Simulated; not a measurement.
TlCl with Na replacing Tl: Gradients around a point defect

Defect: Na replacing Tl, neutral cell, 32 atoms; a supercell of TlCl (CsCl type, Pm-3m) built from a structure deposited in the COD, with the ions relaxed around the defect (PBE).

Space group Fm-3m (No. 225); a = 15.3360 Å.

```csv
site,Wyckoff,site symmetry,x,y,z
Na,4a,m-3m,0.0000,0.0000,0.0000
Tl2,24d,m.mm,0.0000,0.2500,0.2500
Tl5,8c,-43m,0.2500,0.2500,0.2500
Tl8,24e,4m.m,0.2482,0.5000,0.5000
Tl12,4b,m-3m,0.5000,0.5000,0.5000
Cl17,32f,.3m,0.1204,0.1204,0.1204
Cl21,32f,.3m,0.3734,0.3734,0.3734
```

One atom of each set is listed; the run and its k-mesh use a cell of 32 atoms with edges of 10.84, 10.84, 10.84 Å.

The numbers come from a DFT calculation (PBE, plane waves and PAW, scalar-relativistic, 420 eV cutoff, Γ-centred 2×2×2 k-points, Fermi–Dirac smearing 0.01 eV).

V_zz is the principal component of the electric field gradient with the largest magnitude, η = (V_xx − V_yy)/V_zz and C_Q = eQV_zz/h.

Moments used: Q(23Na) = 104.0 mb; Q(35Cl) = -81.12 mb. A dash for C_Q marks nuclei without such a moment.

Question: List the sites by distance from the defect with their parameters.

Answer: The run is not spin-polarised.

| site | atoms alike | distance (Å) | to the next image (Å) | V_zz (10²¹ V/m²) | η | C_Q (MHz) |
| --- | --- | --- | --- | --- | --- | --- |
| Na | 1 | 0.00 | 10.84 | 0.00 | – | 0 |
| Cl17 | 8 | 3.20 | 8.44 | -0.42 | 0.00 | 0.824 |
| Tl8 | 6 | 3.81 | 8.59 | -0.80 | 0.00 | – |
| Tl2 | 6 | 5.42 | 5.42 | -1.29 | 0.57 | – |
| Cl21 | 8 | 6.35 | 6.35 | 0.49 | 0.00 | -0.969 |
| Tl5 | 2 | 6.64 | 6.64 | 0.00 | – | – |
| Tl12 | 1 | 7.67 | 7.67 | 0.00 | – | – |

In the pure host every site is cubic and has no gradient, so all of these come from the defect and its images.

The impurity has 8 Cl at 3.20 Å.

The defect repeats with the cell of 32 atoms, so it feels its images. Tl2, Cl21, Tl5 and Tl12 lie about as near to a second image as to the first, so V_zz and η there (zeros too) aren't those beside a lone defect. The relaxation keeps the site symmetry m-3m of the start, so the impurity can't leave its site; a start off the site could end lower. Spin–orbit coupling is left out, which by the program's warning shifts gradients at and beside Tl by some per cent, and by up to a factor of two.

The relaxation (3 steps) took 73 s of wall time (73 s of CPU time) and 1.6 GiB at its peak, on 1 thread of Intel Xeon Platinum 8488C (Sapphire Rapids) (x86_64; 2 cores open to the job, memory cap 3.0 GiB, no GPU), a shared host with a load of 0.2 a core.
